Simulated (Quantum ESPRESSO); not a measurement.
# TlBr in Quantum ESPRESSO: the effect of functional

TlBr:

```
Tl Br
1.0
     3.98000    0.00000    0.00000
     0.00000    3.98000    0.00000
     0.00000    0.00000    3.98000
Tl Br
1 1
Direct
  0.00000 0.00000 0.00000
  0.50000 0.50000 0.50000
```

Alike in all runs:

* Program: Quantum ESPRESSO 7.5
* Task: band structure
* Potentials or basis: SG15 PBE 1.2
* Cutoff: 844 eV
* Density cutoff: 3374 eV
* k mesh: 7 × 7 × 7
* Occupations: fermi-dirac, width 0.05 eV
* Spin: no spin polarisation

```csv
functional,dispersion,pressure (GPa)
LDA,-,-2.6
PBEsol,-,-1.1
PBE,-,?
RPBE,-,3.1
AM05,-,-0.1
BLYP,-,3.5
rPW86PBE,rVV10,0.4
```

What does the run with functional PBE give?

Pressure 1.2 GPa.

Caveats: the potentials were made for another functional, which shifts forces and pressure (some runs).

Run times: 7 timed runs behind this (inputs of 2 atoms) took 87 s to 1.9 min of wall time each (median 96 s), on one thread of Intel Xeon Platinum 8259CL (Skylake/Cascade Lake). The hosts were shared, so the times are rough.
